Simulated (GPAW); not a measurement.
# Cr (Im-3m) in GPAW: further runs

The runs below take Cr through equation of state, with r2SCAN, LDA, MS2.

All numbers are computed with GPAW 26.7.0; they aren't measurements. Logs are shortened: lines on timing, memory, paths and dates and some standing lists are left out, and cuts for length are marked. The log counts tension as positive stress, the text compression.

### 1 The crystal as given

It takes space group Im-3m (No. 229, cubic). Conventional cell: a = 2.969 Å, b = 2.969 Å, c = 2.969 Å, α = 90.00°, β = 90.00°, γ = 90.00°. Around Cr (site symmetry m-3m) lie 8 Cr at 2.57 Å.

### 2 Equation of state, r2SCAN, collinear spin, ferromagnetic start

run.py

```python
from ase.eos import EquationOfState
from ase.io import Trajectory, read
from ase.units import GPa
from gpaw import GPAW, PW

atoms = read('Cr.xyz')
atoms.set_initial_magnetic_moments([3.0])

traj = Trajectory('eos.traj', 'w')
volumes, energies = [], []
for x in [0.94, 0.96, 0.98, 1.0, 1.02, 1.04, 1.06]:
    a = atoms.copy()
    a.set_cell(atoms.cell * x**(1 / 3), scale_atoms=True)
    calc = GPAW(mode=PW(600),
                xc='MGGA_X_R2SCAN+MGGA_C_R2SCAN',
                kpts={'size': (10, 10, 10), 'gamma': True},
                occupations={'name': 'fermi-dirac', 'width': 0.05},
                nbands=11,
                convergence={'density': 1e-05, 'energy': 1e-05},
                maxiter=150,
                txt=f'eos-{x:.2f}.txt')
    a.calc = calc
    energies.append(a.get_potential_energy(force_consistent=True))
    volumes.append(a.get_volume())
    p = -a.get_stress()[:3].mean() / GPa
    calc.write(f'eos-{x:.2f}.gpw')
    traj.write(a)
    print(f'{x:.2f} {volumes[-1]:10.4f} A^3 {energies[-1]:14.6f} eV {p:9.3f} GPa', flush=True)

v0, e0, B = EquationOfState(volumes, energies, eos='birchmurnaghan').fit()
print(f'V0 = {v0:.4f} A^3, E0 = {e0:.6f} eV, B0 = {B / GPa:.2f} GPa')
```

Cr.xyz

```xyz
1
Lattice="-1.4844496776 1.4844496776 1.4844496776 1.4844496776 -1.4844496776 1.4844496776 1.4844496776 1.4844496776 -1.4844496776" Properties=species:S:1:pos:R:3 pbc="T T T"
Cr     0.0000000000      0.0000000000      0.0000000000
```

Potentials or basis: GPAW PAW data sets (gpaw-data 1.2.1), pw.

Started as:

```
$ OMP_NUM_THREADS=1 python run.py
```

Log:

```text
__  _  _
 | _ |_)|_||  |
 |__||  | ||/\| - 26.7.0

Input parameters:
  mode=PW(ecut=600.0),
  convergence={'density': 1e-05, 'energy': 1e-05},
  kpts=MonkhorstPack(size=(10, 10, 10), gamma=True),
  maxiter=150,
  nbands=11,
  occupations=Occupations(name='fermi-dirac', width=0.05),
  xc=XC(name='MGGA_X_R2SCAN+MGGA_C_R2SCAN')

Diagonalizing LCAO Hamiltonian
Converting LCAO to pw mode

       Cr

Atoms  # Å, Bohr magnetons
|   | symbol |        x |        y |        z |    initial magnetic moments |
|---|--------|----------|----------|----------|-----------------------------|
| 0 |     Cr | 0.000000 | 0.000000 | 0.000000 | ( 0.0000,  0.0000,  3.0000) |

Unit cell  # Å
| periodic |         x |         y |         z |  lengths |     angles |
|----------|-----------|-----------|-----------|----------|------------|
|      yes | -1.464387 |  1.464387 |  1.464387 | 2.536393 | 109.471221 |
|      yes |  1.464387 | -1.464387 |  1.464387 | 2.536393 | 109.471221 |
|      yes |  1.464387 |  1.464387 | -1.464387 | 2.536393 | 109.471221 |

Number of symmetries: 48
Symmetry operations  # r_c * U_cc + t_c -> r_c
|    | kind |            matrix            |
|----|------|------------------------------|
|  0 |  σ   |  1, 1, 1,  0, 0,-1,  0,-1, 0 |
|  1 |  C4  |  1, 1, 1,  0, 0,-1, -1, 0, 0 |
|  2 |  C2  |  1, 1, 1,  0,-1, 0,  0, 0,-1 |
|  3 |  S6  |  1, 1, 1,  0,-1, 0, -1, 0, 0 |
|  4 |  S6  |  1, 1, 1, -1, 0, 0,  0, 0,-1 |
|  5 |  C4  |  1, 1, 1, -1, 0, 0,  0,-1, 0 |
|  6 |  E   |  1, 0, 0,  0, 1, 0,  0, 0, 1 |
|  7 |  σ   |  1, 0, 0,  0, 1, 0, -1,-1,-1 |
|  8 |  σ   |  1, 0, 0,  0, 0, 1,  0, 1, 0 |
|  9 |  C3  |  1, 0, 0,  0, 0, 1, -1,-1,-1 |
| 10 |  C3  |  1, 0, 0, -1,-1,-1,  0, 1, 0 |
| 11 |  σ   |  1, 0, 0, -1,-1,-1,  0, 0, 1 |
| 12 |  σ   |  0, 1, 0,  1, 0, 0,  0, 0, 1 |
| 13 |  C2  |  0, 1, 0,  1, 0, 0, -1,-1,-1 |
| 14 |  C3  |  0, 1, 0,  0, 0, 1,  1, 0, 0 |
| 15 |  S4  |  0, 1, 0,  0, 0, 1, -1,-1,-1 |
| 16 |  S4  |  0, 1, 0, -1,-1,-1,  1, 0, 0 |
| 17 |  C3  |  0, 1, 0, -1,-1,-1,  0, 0, 1 |
| 18 |  C3  |  0, 0, 1,  1, 0, 0,  0, 1, 0 |
| 19 |  S4  |  0, 0, 1,  1, 0, 0, -1,-1,-1 |
| 20 |  σ   |  0, 0, 1,  0, 1, 0,  1, 0, 0 |
| 21 |  C3  |  0, 0, 1,  0, 1, 0, -1,-1,-1 |
| 22 |  C2  |  0, 0, 1, -1,-1,-1,  1, 0, 0 |
| 23 |  S4  |  0, 0, 1, -1,-1,-1,  0, 1, 0 |
| 24 |  C4  |  0, 0,-1,  1, 1, 1,  0,-1, 0 |
| 25 |  σ   |  0, 0,-1,  1, 1, 1, -1, 0, 0 |
| 26 |  S6  |  0, 0,-1,  0,-1, 0,  1, 1, 1 |
| 27 |  C2  |  0, 0,-1,  0,-1, 0, -1, 0, 0 |
| 28 |  C4  |  0, 0,-1, -1, 0, 0,  1, 1, 1 |
| 29 |  S6  |  0, 0,-1, -1, 0, 0,  0,-1, 0 |
| 30 |  S6  |  0,-1, 0,  1, 1, 1,  0, 0,-1 |
| 31 |  C4  |  0,-1, 0,  1, 1, 1, -1, 0, 0 |
| 32 |  C4  |  0,-1, 0,  0, 0,-1,  1, 1, 1 |
| 33 |  S6  |  0,-1, 0,  0, 0,-1, -1, 0, 0 |
| 34 |  σ   |  0,-1, 0, -1, 0, 0,  1, 1, 1 |
| 35 |  C2  |  0,-1, 0, -1, 0, 0,  0, 0,-1 |
| 36 |  C2  | -1, 0, 0,  1, 1, 1,  0, 0,-1 |
| 37 |  S6  | -1, 0, 0,  1, 1, 1,  0,-1, 0 |
| 38 |  S6  | -1, 0, 0,  0, 0,-1,  1, 1, 1 |
| 39 |  C2  | -1, 0, 0,  0, 0,-1,  0,-1, 0 |
| 40 |  C2  | -1, 0, 0,  0,-1, 0,  1, 1, 1 |
[... 75 lines left out ...]
    |    p |        |      26.223 |    1.217 |
    |    d |        |      24.299 |    1.111 |

    Using partial waves for Cr as LCAO basis

Reference energy: -28582.377450  # eV

eigensolver:
  PPCG
  Converge bands: occupied
  niter=2

density mixing:
  MSR1-Mixer
  Pratt-step length: 0.05
  Maximum mixing coefficient: 0.75
  Old densities: 10
  SVD Regularization: 0.005
  Good broyden scale: 1.0
  Trust region scale: 1.0
  Backstep threshold: 4.0
  History deletion threshold: 6.0
  Fourier metric: weight=20.0, sigma=0.015

occupation numbers:
  Fermi-Dirac:
    width: 0.0500  # eV

poisson solver:
  ecut: 4800.0  # eV

xc functional:
  name: MGGA_X_R2SCAN+MGGA_C_R2SCAN with 2 nearest neighbor stencil

convergence criteria:
- Maximum integral of absolute [dens]ity change: 1e-05 electrons / valence electron
- Maximum [total energy] change in last 3 cyles: 1e-05 eV / valence electron
- Maximum integral of absolute [eigenst]ate change: 4e-08 eV^2 / valence electron
maximum number of iterations: 150

SCF iterations
|iter     | |      energy | eigst |  dens |  magmom |
|---------|-|-------------|-------|-------|---------|
|iter:   1| |  -12.226415 | +0.02 |       |  +2.9978|
|iter:   2| |  -12.735164 | -1.05 | -0.65 |  +2.9474|
|iter:   3| |  -13.473891 | -0.90 | -0.65 |  +2.0056|
|iter:   4| |    6.967895 | +0.79 | -0.69 |  -3.5796|
|iter:   5| |  -14.673777 | +0.00 | -0.11 |  -2.1469|
|iter:   6| |  -14.049224 | -0.67 | -0.25 |  -0.5977|
|iter:   7| |  -13.967461 | -1.22 | -0.73 |  -0.0312|
|iter:   8| |  -13.978423 | -2.96 | -1.77 |  +0.0202|
|iter:   9| |  -13.982756 | -2.83 | -1.86 |  -0.0007|
|iter:  10| |  -13.982360 | -3.57 | -2.07 |  +0.0591|
|iter:  11| |  -13.982627 | -4.05 | -2.27 |  +0.0031|
|iter:  12| |  -13.982835 | -4.54 | -2.50 |  +0.0236|
|iter:  13| |  -13.982895 | -4.89 | -2.82 |  +0.0075|
|iter:  14| |  -13.982906 | -5.74 | -3.35 |  +0.0035|
|iter:  15| |  -13.982907c| -5.38 | -3.51 |  -0.0019|
|iter:  16| |  -13.982910c| -6.72 | -3.96 |  -0.0003|
|iter:  17| |  -13.982910c| -7.96c| -4.32 |  -0.0002|
|iter:  18| |  -13.982910c| -7.58c| -4.80 |  +0.0000|
|iter:  19| |  -13.982910c| -8.28c| -5.54c|  -0.0000|

Converged in 19 steps
Energy contributions relative to reference atoms: (reference = -28582.377450)

Energy contributions:
  Kinetic:         -24.826072
  Coulomb:          17.297545
  Zero:              0.179014
  External:          0.000000
  Xc:               -6.629767
  Entropy:          -0.007260
  Spinorbit:         0.000000
  ----------------------------
  Free energy:     -13.986540
  Extrapolated:    -13.982910

dipole moment: (-3.627372, -3.627372, -3.627372)  # |e|*Ang

Total magnetic moment: (0.000000, 0.000000, -0.000001)

Local magnetic moments
|        x |        y |         z |
|----------|----------|-----------|
| 0.000000 | 0.000000 | -0.000002 |  # Cr   0

Fermi level: 9.990
Eigenvalues  # (at kpt = [0.000, 0.000, 0.000])
| band index |      eig [eV] | occ [0-1] |      eig [eV] | occ [0-1] |
|------------|---------------|-----------|---------------|-----------|
|          0 |         2.038 |     1.000 |         2.038 |     1.000 |
|          1 |         9.083 |     1.000 |         9.082 |     1.000 |
|          2 |         9.083 |     1.000 |         9.082 |     1.000 |
|          3 |         9.083 |     1.000 |         9.082 |     1.000 |
|          4 |        11.201 |     0.000 |        11.201 |     0.000 |
|          5 |        11.201 |     0.000 |        11.201 |     0.000 |
|          6 |        19.501 |     0.000 |        19.501 |     0.000 |
|          7 |        19.501 |     0.000 |        19.501 |     0.000 |
|          8 |        19.501 |     0.000 |        19.501 |     0.000 |
|          9 |        27.570 |     0.000 |        27.570 |     0.000 |
|         10 |        33.302 |     0.000 |        33.302 |     0.000 |

No gap
No difference between direct/indirect transitions

Stress tensor  # eV/Ang^3
|        x |         y |         z |
|----------|-----------|-----------|
| 0.145206 |  0.000000 |  0.000000 |
| 0.000000 |  0.145206 | -0.000000 |
| 0.000000 | -0.000000 |  0.145206 |

# Writing to eos-0.96.gpw (mode='')
```

Run time: 9.2 min. Hardware: 1 thread of Intel Xeon Platinum 8488C (Sapphire Rapids), shared host; peak memory 0.54 GiB.

Results:

```
Equilibrium volume : 11.31 Å³/atom (rough: see the caveat)
Bulk modulus       : 266 GPa (rough)
```

Energy against volume, from the lowest point:
| volume (Å³/atom) | energy (meV/atom) |
| --- | --- |
| 12.299 | 0.00 |
| 12.561 | 33.72 |
| 12.823 | 73.22 |
| 13.084 | 117.73 |
| 13.346 | 166.87 |
| 13.608 | 220.09 |
| 13.870 | 276.76 |

Caveat: the minimum lies near or beyond the end of the volumes run; the PAW data sets were made with another functional, which shifts forces and pressure a little.

### 3 Equation of state, LDA, collinear spin, ferromagnetic start

run.py: that of step 2 with these lines changed.

```diff
@@ -3,5 +3,7 @@
 from ase.units import GPa
-from gpaw import GPAW, PW
+from gpaw import GPAW, PW, setup_paths
 
-atoms = read('Cr.xyz')
+setup_paths.insert(0, '.')
+
+atoms = read('POSCAR')
 atoms.set_initial_magnetic_moments([3.0])
@@ -14,3 +16,3 @@
     calc = GPAW(mode=PW(600),
-                xc='MGGA_X_R2SCAN+MGGA_C_R2SCAN',
+                xc='LDA',
                 kpts={'size': (10, 10, 10), 'gamma': True},
```

POSCAR

```
Cr
1.0
   -1.4844496776      1.4844496776      1.4844496776
    1.4844496776     -1.4844496776      1.4844496776
    1.4844496776      1.4844496776     -1.4844496776
Cr
1
Direct
    0.0000000000      0.0000000000      0.0000000000
```

Potentials or basis: PAW data sets generated in the run's folder for this functional, pw.

Started as:

```
$ gpaw-setup -f LDA Cr
$ OMP_NUM_THREADS=1 python run.py
```

It took 61 s on 1 thread of Intel Xeon Platinum 8488C (Sapphire Rapids), shared host; peak memory 0.2 GiB.

The run converged. Its results:

```yaml
Equilibrium_volume: outside the volumes run
```

Energy against volume, from the lowest point:
| volume (Å³/atom) | energy (meV/atom) |
| --- | --- |
| 12.299 | 0.00 |
| 12.561 | 51.33 |
| 12.823 | 107.64 |
| 13.084 | 168.22 |
| 13.346 | 232.60 |
| 13.608 | 300.28 |
| 13.870 | 370.68 |

### 4 Equation of state, MS2, collinear spin, ferromagnetic start

run.py: that of step 3 with these lines changed.

```diff
@@ -3,5 +3,3 @@
 from ase.units import GPa
-from gpaw import GPAW, PW, setup_paths
-
-setup_paths.insert(0, '.')
+from gpaw import GPAW, PW
 
@@ -16,3 +14,3 @@
     calc = GPAW(mode=PW(600),
-                xc='LDA',
+                xc='MGGA_X_MS2+GGA_C_REGTPSS',
                 kpts={'size': (10, 10, 10), 'gamma': True},
```

POSCAR is that of step 3.

Potentials or basis: GPAW PAW data sets (gpaw-data 1.2.1), pw.

Started as:

```
$ OMP_NUM_THREADS=1 python run.py
```

Run time: 4 min. Hardware: 1 thread of Intel Xeon Platinum 8488C (Sapphire Rapids), shared host; peak memory 0.55 GiB.

Results (log left out):

```yaml
Equilibrium_volume: "11.25 Å³/atom (rough: see the caveat)"
Bulk_modulus: 286 GPa (rough)
```

Energy against volume, from the lowest point:
| volume (Å³/atom) | energy (meV/atom) |
| --- | --- |
| 12.299 | 0.00 |
| 12.561 | 36.90 |
| 12.823 | 79.48 |
| 13.084 | 126.97 |
| 13.346 | 178.88 |
| 13.608 | 234.62 |
| 13.870 | 293.58 |

Caveat: the minimum lies near or beyond the end of the volumes run; the PAW data sets were made with another functional, which shifts forces and pressure a little.
